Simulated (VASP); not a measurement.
## MgRh: relaxation of cell and atoms with PBE+D3(BJ)

The system is MgRh.

```xyz
2
Lattice="3.0869 0.0000 0.0000 0.0000 3.0869 0.0000 0.0000 0.0000 3.0869" Properties=species:S:1:pos:R:3 pbc="T T T"
Mg    0.0000    0.0000    0.0000
Rh    1.5434    1.5434    1.5434
```

The cell comes from a database or a generator and needn't be the stable form of this composition.

| Item | Value |
| --- | --- |
| Program | VASP 6.6.1 |
| Task | relaxation of cell and atoms |
| Functional | PBE |
| Dispersion | D3(BJ) |
| Potentials or basis | VASP PAW PBE potentials, release 64 (Mg, Rh_pv) |
| Cutoff | 600 eV |
| k mesh | 18 × 18 × 18 |
| Occupations | gaussian, width 0.1 eV |
| Spin | no spin polarisation |
| Dipole correction | no |
| Further INCAR settings | ALGO = Fast; EDIFF = 1e-06; IBRION = 2; EDIFFG = -0.01; NSW = 100; ISIF = 3 |

| Quantity | Value |
| --- | --- |
| Relaxed volume | 14.51 Å³/atom |
| Relaxed cell | a = 3.073 Å, b = 3.073 Å, c = 3.073 Å, α = 90.00°, β = 90.00°, γ = 90.00° |
| Space group after relaxing (to 0.05 Å) | Pm-3m (No. 221) |
| Energy gained by relaxing | 1.1 meV/atom |
| Ionic steps | 3 |
| Pressure after relaxing | 0.0 GPa |
| Band gap on the k mesh | none (metal or under the smearing width) |
| Dispersion energy per atom | -0.522 eV |

The path:
```tsv
step	energy change (eV)	largest force (eV/Å)	pressure (GPa)	volume (Å³)
1	0.0000	0.0000	-1.76	29.41
2	-0.0009	0.0000	1.41	28.73
3	-0.0021	0.0000	-0.01	29.03
```

Final structure:
```
Mg Rh
1.0
     3.07323    0.00000    0.00000
     0.00000    3.07323    0.00000
     0.00000    0.00000    3.07323
Mg Rh
1 1
Direct
  0.00000 0.00000 0.00000
  0.50000 0.50000 0.50000
```

Levels at points of the mesh, in eV from the Fermi level:
```tsv
k point	band 6	band 7	band 8	band 9	band 10	band 11	band 12
(0.00, 0.00, 0.00)	-3.00	-0.21	-0.21	-0.21	8.48	8.48	8.48
(0.50, 0.00, 0.00)	-2.49	-1.29	-1.29	-0.06	1.78	9.27	11.92
(0.50, 0.50, 0.00)	-1.13	-1.13	0.70	0.70	0.72	4.72	7.56
(0.50, 0.50, 0.50)	-3.22	0.78	0.78	4.65	4.65	4.65	7.69
```

Run time: 4.6 min on 1 thread of AMD EPYC 7R13 Processor (Zen 3), on a shared host, peak memory 0.23 GiB.

Caveat: pairwise dispersion overbinds metals, which lowers pressure and volume.
